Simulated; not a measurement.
Epitaxial strain in SiNi₃: moduli and critical thickness

The calculation used an electronic-structure code, DFT PBE, scalar-relativistic, plane waves, PAW. Run with 420 eV cutoff, 14×14×14 k-mesh, Gaussian smearing of 0.10 eV, no spin polarisation.

Reference structure (relaxed):

```
CELL_PARAMETERS angstrom
3.50626 0.00000 0.00000
0.00000 3.50626 0.00000
0.00000 0.00000 3.50626
ATOMIC_POSITIONS crystal
Si 0.00000 0.00000 0.00000
Ni 0.00000 0.50000 0.50000
Ni 0.50000 0.00000 0.50000
Ni 0.50000 0.50000 0.00000
```

The a-b plane is strained alike in both directions, as on a substrate, while c and the atoms relax within the symmetry that the strain leaves. Stress is positive in compression; energies are free energies at the smearing used, per atom. In a metal the modulus and the response of c depend on the k mesh and the smearing, and in simple metals such as Al they can be off by tens of per cent.

| strain (%) | c (Å) | σ in plane (GPa) | ΔE (meV/atom) |
| --- | --- | --- | --- |
| -4.5 | 3.6591 | 19.18 | 52.46 |
| -3.0 | 3.6100 | 11.55 | 21.76 |
| -1.5 | 3.5592 | 5.20 | 5.08 |
| +0.0 | 3.5063 | 0.01 | 0.00 |
| +1.5 | 3.4520 | -4.27 | 4.45 |
| +3.0 | 3.3959 | -7.73 | 16.69 |
| +4.5 | 3.3354 | -10.27 | 34.96 |

Question: Get the biaxial modulus twice, from the stresses and from the energies of the innermost pair.

Answer: From stress: M = −Δσ/Δε = (5.20 − (-4.27)) / 0.030 = 316 GPa. Two in-plane directions each store σε/2, so the energy density is Mε²: M = (mean ΔE)/(V ε²) = 4.76 meV / (10.776 Å³ × 0.015²) × 0.16022 GPa Å³/meV = 315 GPa. The two agree.

Question: How well does Mε², with M from the stresses, predict the outermost points?

Answer: 43.0 meV predicted against 52.5 computed at -4.5 %; 43.0 meV predicted against 35.0 computed at +4.5 %. Compression costs more than stretching, the usual sign of bonds that stiffen as they shorten.

Question: How does c respond, and up to what thickness can a film with 1 % or 2 % misfit stay coherent on a thick substrate?

Answer: c answers with ε_c = −1.02 ε. In an isotropic solid that ratio is 2ν/(1 − ν), so ν = r/(2 + r) = 0.34. A film of thickness h stores Mε²h per area, 31.6 mJ/m² per nm at 1 %. The Matthews–Blakeslee balance for pure edge misfit dislocations, h = b/(8πf(1 + ν)) × (ln(h/b) + 1), with b taken as the in-plane vector a = 3.51 Å, solved by iteration, gives 3.4 nm at f = 1 % and 1.1 nm at 2 %. This is an isotropic estimate in which the moduli cancel; the real Burgers vector, glide system, anisotropy and slow kinetics can shift it by a factor of a few, mostly upward.

Cost: 7 runs of about 9.9 core-minutes in all, on Arm Neoverse V2 (shared hosts).